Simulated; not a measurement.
TaSb2: do energies and stresses tell the same story?

Level of theory: DFT PBEsol, scalar-relativistic, plane waves, PAW.

Settings: cutoff 420 eV, Γ-centred mesh 10×10×6 on the computed 6-atom cell, Gaussian smearing of 0.10 eV; no spin polarisation.

Relaxed cell: C2/m, a = 10.227 Å, b = 3.633 Å, c = 8.282 Å, α = 90.00°, β = 120.42°, γ = 90.00°, 6 atoms in the primitive cell. Whether it is the stable form of this composition wasn't checked.

Energies at zero smearing and pressures from the stress tensor, at volumes with shape and atoms relaxed:
| V (Å³/atom) | E − E(first) (meV/atom) | P (GPa) |
| --- | --- | --- |
| 19.459 | 0.00 | 19.01 |
| 20.122 | -65.98 | 13.02 |
| 20.786 | -109.10 | 7.95 |
| 21.449 | -132.87 | 3.64 |
| 22.112 | -140.23 | 0.01 |
| 22.776 | -133.69 | -3.08 |
| 23.439 | -115.40 | -5.69 |
| 24.324 | -75.88 | -8.53 |

Check P = −dE/dV between neighbouring volumes, and get the bulk modulus from the pressures alone.

With 1 eV/Å³ = 160.2 GPa:
| middle V (Å³/atom) | −ΔE/ΔV (GPa) | mean P (GPa) |
| --- | --- | --- |
| 19.791 | 15.935 | 16.014 |
| 20.454 | 10.416 | 10.483 |
| 21.117 | 5.739 | 5.795 |
| 21.781 | 1.778 | 1.825 |
| 22.444 | -1.578 | -1.538 |
| 23.107 | -4.417 | -4.386 |
| 23.881 | -7.160 | -7.109 |

The two differ by 0.08 GPa at most. The mean of two end pressures misses the average over a step by about ΔV² P″/12, up to 0.08 GPa here; with that taken off 0.01 GPa remains. Around V = 22.112 Å³/atom, the two neighbours give B = −V ΔP/ΔV = 22.112 × 6.73 / 1.327 = 112.1 GPa, against B0 = 111.3 GPa from the Birch–Murnaghan fit of the energies.

Spin–orbit coupling is left out, which can shift energies with elements as heavy as these.

Cost: 9 runs of about 12 core-minutes in all, on AMD EPYC 9R45 (Zen 5) (shared hosts).